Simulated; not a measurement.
# La2Sb

**The experiment.** The Crystallography Open Database holds a cell as deposited of tetragonal La2Sb (space group I4/mmm), temperature not stated (1980): a, c = 4.629, 18.098 Å, 32.32 Å³/atom.

Method: PBE, scalar-relativistic; no spin polarisation; PAW, 420 eV, 8×8×8 k-mesh, Gaussian smearing of 0.05 eV. The datasets are the program's generated set soft_2.

```xyz
6
Lattice="-2.3303 2.3303 9.1103 2.3303 -2.3303 9.1103 2.3303 2.3303 -9.1103" Properties=species:S:1:pos:R:3 pbc="T T T"
La    0.0000    2.3303    0.0000
La    2.3303    0.0000    0.0000
La    0.0000    0.0000    5.8524
La    0.0000    0.0000   12.3682
Sb    0.0000    0.0000    2.5132
Sb    0.0000    0.0000   15.7075
```

The chain of runs began from a cell as deposited in COD, expanded in volume.

The geometry was relaxed with PBE and stays fixed; the gap of the first row includes a band path, the others are on their meshes. A negative pressure means that the level wants a smaller cell.

| level | k-mesh | gap (eV) | P (GPa) | f electrons (Löwdin) | rough cost (core-min) |
| --- | --- | --- | --- | --- | --- |
| PBE | 8×8×8 | metal | 0.0 | 0.19 | – |
| PBE with spin–orbit coupling | 8×8×8 | metal | 0.0 | 0.19 | 19 |
| PBEsol | 8×8×8 | metal | -2.6 | 0.19 | 1.5 |
| r²SCAN | 8×8×8, 500 eV | metal | 0.1 | 0.18 | 4 |

(1) And under LDA (8×8×8): gap, pressure?

Answer:

(1) Gap zero (metallic), pressure -4.0 GPa; cost about 100 core-seconds.

**Reading the ladder.**

To first order a pressure P at this geometry moves the equilibrium volume by ΔV/V ≈ P/B0, with B0 = 51 GPa from PBE's equation of state: PBEsol −2.57/51.2 = −5.0 %, about 31.3 Å³/atom; LDA −4.01/51.2 = −7.8 %, about 30.4 Å³/atom (from 32.98). These are estimates, not relaxations, and those over 6 % overshoot where the cell shrinks, since it stiffens.

The database's cell has 32.32 Å³/atom; among these estimates PBE comes closest.

The pressures rise from LDA over PBEsol to PBE. The gradient terms favour an uneven density and so weaken the binding; PBEsol's are smaller than PBE's, and LDA has none.

**Comparison.** The computed cell (4.661, 18.221 Å, 32.98 Å³/atom) differs from the database's by +2.1 % in volume, about +0.7 % in length. PBE usually overestimates volumes by a few per cent.

Pressures are a third of the stress tensor's trace; costs are rough, on shared cores (AMD EPYC (Zen 3)).

La2Sb is metallic at every level, as electron counting suggests. Trivalent lanthanum supplies more electrons than antimony needs to fill its 5p shell, and the surplus probably occupies La 5d-derived bands. The structure fits this picture: the La atoms of the square net lie closer together than in elemental lanthanum, which suggests metal–metal bonding alongside the polar La–Sb interaction. The small f population of 0.18 to 0.19 is consistent with a formally empty 4f shell, the remainder reflecting hybridisation and orbital overlap rather than a localised f electron.

Spin–orbit coupling leaves the pressure unchanged at the printed precision. It can still split individual bands, but in a largely filled Sb 5p shell the shifts mostly cancel in the total energy, and the broad La 5d bands respond little. The equilibrium volume therefore depends far more on the exchange–correlation functional than on this relativistic term. The metallic result alone establishes neither the orbital make-up of the Fermi surface nor the strength of the La–La bonds.
